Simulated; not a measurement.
## Which way does LiBr + HCl ⇌ LiCl + HBr run?

Plane-wave DFT with scalar-relativistic PAW potentials, cutoff 420 eV, Γ-centred meshes chosen by cell and gap, Gaussian smearing with energies taken to zero width. Every cell was relaxed (cell and atoms) in a run of its own, within the symmetry of its start. Functional: PBE.

Total energies hold large constants for each element; a whole number of eV per atom of each element is taken off below, which cancels in a balanced reaction.

| compound | lowest structure computed | structures tried | V (Å³/atom) | gap on mesh (eV) | E (eV per formula unit, common shift removed) |
| --- | --- | --- | --- | --- | --- |
| LiBr | P6_3mc | 6 | 25.65 | 4.92 | -3.0174 |
| HCl | Cmc2_1 | 6 | 25.08 | 5.96 | -1.3910 |
| LiCl | P6_3mc | 6 | 20.98 | 5.94 | -3.8856 |
| HBr | Cmc2_1 | 8 | 29.53 | 4.97 | -0.5646 |

Task: Work out the reaction energy at 0 K.

Result: ΔE = E(LiCl) + E(HBr) − E(LiBr) − E(HCl) = -0.042 eV, or -4.0 kJ per mole of reaction (-10.4 meV/atom). The right side is lower: Li takes Cl and H takes Br. Pauling's electronegativities (Li 0.98, H 2.2; Br 2.96, Cl 3.16) would pair Li with Cl, the most ionic bond; the result follows that. The margin is under 15 meV/atom, within the error of the functional, so another functional could turn the sign. All four are computed as solids; where they are solids at ordinary conditions entropy changes little, while the two hydrogen compounds are gases or liquids there; with one on each side their heats of sublimation and entropies cancel only in part. A lower structure that wasn't tried would shift the value, and mixed crystals may lie lower than either side. This functional puts LiBr lowest in P6_3mc, which isn't its usual phase at room temperature. This functional puts LiCl lowest in P6_3mc, which isn't its usual phase at room temperature.

Each cell of HBr, HCl holds molecules, and where no dispersion correction was added their binding is poorly described.

Timing: 4 timed runs behind this (PBE cell relaxation; inputs of 4 atoms) took 2.2 to 82 s of wall time each, on 1 to 4 threads of various Arm Neoverse and Intel Xeon processors. Launch command of the longest: `dft run input.yaml --threads 1 --pin off --max-ram 2560MiB --backend cpu --events-out ev --progress --plain --runs-dir out`. The hosts were shared with other jobs. The program was a development build.
